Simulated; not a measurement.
**CrB2 as a strained film**

Level of theory: DFT PBEsol, scalar-relativistic, plane waves, PAW. Settings: 420 eV cutoff, 24×24×18 k-mesh, Gaussian smearing of 0.10 eV, collinear spin.

The relaxed crystal:

```
Cr B
1.0
     2.95897    0.00000    0.00000
    -1.47949    2.56254    0.00000
     0.00000    0.00000    2.91586
Cr B
1 2
Direct
  0.00000 0.00000 0.00000
  0.33333 0.66667 0.50000
  0.66667 0.33333 0.50000
```

The a-b plane is strained alike in both directions, as on a substrate, while c and the atoms relax within the symmetry that the strain leaves. Stress is positive in compression; energies are free energies at the smearing used, per atom. In a metal the modulus and the response of c depend on the k mesh and the smearing, and in simple metals such as Al they can be off by tens of per cent.

```
strain (%) c (Å)  σ in plane (GPa)  ΔE (meV/atom)
      -3.0  3.0225             19.25          22.18
      -2.0  3.0015             10.99           8.25
      -1.0  2.9728              3.98           1.43
      +0.0  2.9159             -0.02           0.00
      +1.0  2.8681             -4.30           1.75
      +2.0  2.8376             -9.87           8.21
      +3.0  2.8109            -15.33          19.71
```

Problem. Get the biaxial modulus twice, from the stresses and from the energies of the innermost pair.

Solution. From stress: M = −Δσ/Δε = (3.98 − (-4.30)) / 0.020 = 414 GPa. Two in-plane directions each store σε/2, so the energy density is Mε²: M = (mean ΔE)/(V ε²) = 1.59 meV / (7.370 Å³ × 0.010²) × 0.16022 GPa Å³/meV = 346 GPa. The gap between them shows the noise of energies of a few meV and terms beyond second order.

Problem. How well does Mε², with M from the stresses, predict the outermost points?

Solution. 17.1 meV predicted against 22.2 computed at -3.0 %; 17.1 meV predicted against 19.7 computed at +3.0 %. The departures hold terms beyond second order and the noise of the energies.

Problem. How does c respond, and up to what thickness can a film with 1 % or 2 % misfit stay coherent on a thick substrate?

Solution. c answers with ε_c = −1.79 ε. In an isotropic solid that ratio is 2ν/(1 − ν), so ν = r/(2 + r) = 0.47. A film of thickness h stores Mε²h per area, 41.4 mJ/m² per nm at 1 %. The Matthews–Blakeslee balance for pure edge misfit dislocations, h = b/(8πf(1 + ν)) × (ln(h/b) + 1), with b taken as the in-plane vector a = 2.96 Å, solved by iteration, gives 2.5 nm at f = 1 % and 0.8 nm at 2 %. This is an isotropic estimate in which the moduli cancel; the real Burgers vector, glide system, anisotropy and slow kinetics can shift it by a factor of a few, mostly upward.

Wall-clock times with 3 atoms in the input, where recorded: PBEsol single point, 48 s; PBEsol cell relaxation (6 runs), 4 to 5.2 min each. They ran on one thread of Arm Neoverse V1. Launch command: `dft run input.yaml --threads 1 --pin off --max-ram 2560MiB --backend cpu --events-out ev --progress --plain --runs-dir out`. The times give a sense of scale, and aren't a controlled comparison. The hosts were shared with other jobs. The program was a development build.
